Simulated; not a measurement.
**Sensitivity of the gradients in AlP with Si replacing P to the input**

Cell: a supercell of AlP (zinc blende type, F-43m) built from a COD entry (the entry's cell lengths or inner coordinates differ somewhat from later room-temperature determinations), with all atoms left at the host's positions.

Space group F-43m (No. 216); a = 16.3530 Å.

| site | Wyckoff | site symmetry | x | y | z |
| --- | --- | --- | --- | --- | --- |
| Al1 | 16e | .3m | 0.4167 | 0.0833 | 0.4167 |
| Al3 | 24g | 2.mm | 0.7500 | 0.0833 | 0.7500 |
| Al5 | 48h | ..m | 0.7500 | 0.9167 | 0.5833 |
| Al14 | 4d | -43m | 0.7500 | 0.7500 | 0.7500 |
| Al18 | 16e | .3m | 0.0833 | 0.5833 | 0.9167 |
| Si | 4a | -43m | 0.5000 | 0.0000 | 0.5000 |
| P29 | 48h | ..m | 0.6667 | 0.0000 | 0.6667 |
| P32 | 16e | .3m | 0.8333 | 0.8333 | 0.6667 |
| P36 | 16e | .3m | 0.1667 | 0.6667 | 0.8333 |
| P42 | 24f | 2.mm | 0.0000 | 0.6667 | 0.0000 |

One atom of each set is listed; the run and its k-mesh use a cell of 54 atoms with edges of 11.56, 11.56, 11.56 Å.

Reference run. All values are calculated (DFT, PBE, plane waves and PAW, scalar-relativistic, 420 eV cutoff, Γ-centred 2×2×2 k-points, Fermi–Dirac smearing 0.01 eV, cell charge -1), not measured.

(1) The input is changed as follows: `scf.convergence.dr2_threshold`: not typed → 1e-05; `scf.occupations.method`: fermi_dirac → methfessel_paxton; `scf.occupations.width`: 0.01 → 0.3. What happens to V_zz (10²¹ V/m²) and η?

Answers

(1) 

| site | V_zz reference | η reference | V_zz changed | η changed |
| --- | --- | --- | --- | --- |
| Al1 | -2.37 | 0.00 | -2.39 | 0.00 |
| Al3 | 0.24 | 0.10 | 0.25 | 0.12 |
| Al5 | 0.14 | 0.98 | 0.14 | 0.98 |
| Al18 | -0.026 | 0.00 | -0.028 | 0.00 |
| Si | 0.00 | – | 0.00 | – |
| P29 | -1.05 | 0.20 | -1.07 | 0.21 |
| P32 | 0.25 | 0.00 | 0.25 | 0.00 |
| P36 | 0.27 | 0.00 | 0.28 | 0.00 |
| P42 | 0.11 | 0.15 | 0.11 | 0.16 |

No V_zz moves by more than 0.03. In per cent, |V_zz| changes by +1 on Al, +3 on P (all sites that start above 0.5). Other sites without a gradient aren't listed. SCF iterations: 7 and 5. New warnings: force scf threshold loose, smearing energy in gap, stress scf threshold loose. In the changed run the SCF threshold is loose and the smearing of 0.30 eV is wide against a gap of 1.0 eV, yet the gradients stay close to the reference.

On the reference run: The defect repeats with the cell of 54 atoms, so it feels its images: sites between two images don't show the values beside a lone defect, and zeros or small values of η there can come from the images' arrangement. A uniform background compensates the cell's charge. The neighbours have not yet relaxed around the defect (largest force 0.26 eV/Å), so a real crystal will differ.

Timing: of two timed runs behind this (inputs of 54 atoms), the shorter took 37 s of wall time and the longer 43 s, on one thread of Intel Xeon Platinum 8488C (Sapphire Rapids). Launch command: `dft run input.yaml --threads 1 --pin off --max-ram 3072MiB --backend cpu --events-out ev --progress --plain --runs-dir out`. The machines were shared, and the program was a development build.
